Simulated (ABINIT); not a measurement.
PtSeS:

```
CELL_PARAMETERS angstrom
3.68248 0.00000 0.00000
-1.84124 3.18912 0.00000
0.00000 0.00000 5.42638
ATOMIC_POSITIONS crystal
Pt 0.33333 0.66667 0.00807
Se 0.00000 0.00000 0.76167
S 0.66667 0.33333 0.23026
```

The cell comes from a database or a generator and needn't be the stable form of this composition.

Base run:

* Program: ABINIT 10.8.3 (patched build)
* Functional: PBE
* Potentials or basis: JTH PAW PBE v2.0
* Cutoff: 544 eV
* k mesh: 8 × 8 × 5
* Occupations: fermi-dirac, width 0.05 eV
* Spin: no spin polarisation

Its results: band gap on the k mesh 0.50 eV, indirect (least direct gap 0.82 eV); pressure -0.2 GPa; largest force 0.121 eV/Å.

The run is repeated on the same cell with these changes: functional from PBE to PBEsol. What comes out?

Band gap on the k mesh 0.46 eV, indirect (least direct gap 0.77 eV); pressure -4.5 GPa; largest force 0.405 eV/Å.

PBEsol binds more tightly than PBE, so the same cell stands under less pressure.

Caveats: spin-orbit coupling is left out, which moves the levels of the heavy elements; this functional lacks dispersion, which binds the layers, so the pressure and a relaxed spacing across them are unreliable; an odd mesh through Γ misses points on the zone boundary, where band edges often lie (some runs); the PAW data sets were made with another functional, which shifts forces and pressure a little (some runs); the mesh misses the band edges, which the band path finds closer together (some runs).

Wall times with 3 atoms in the input: PBE single point, 76 s; PBEsol band structure, 2.3 min. They ran on one thread of AMD EPYC 7R43 (Zen 3). Launch command: `abinit run.abi > log 2>&1`. This isn't a like-for-like benchmark. The hosts were shared with other jobs, which can slow a run.
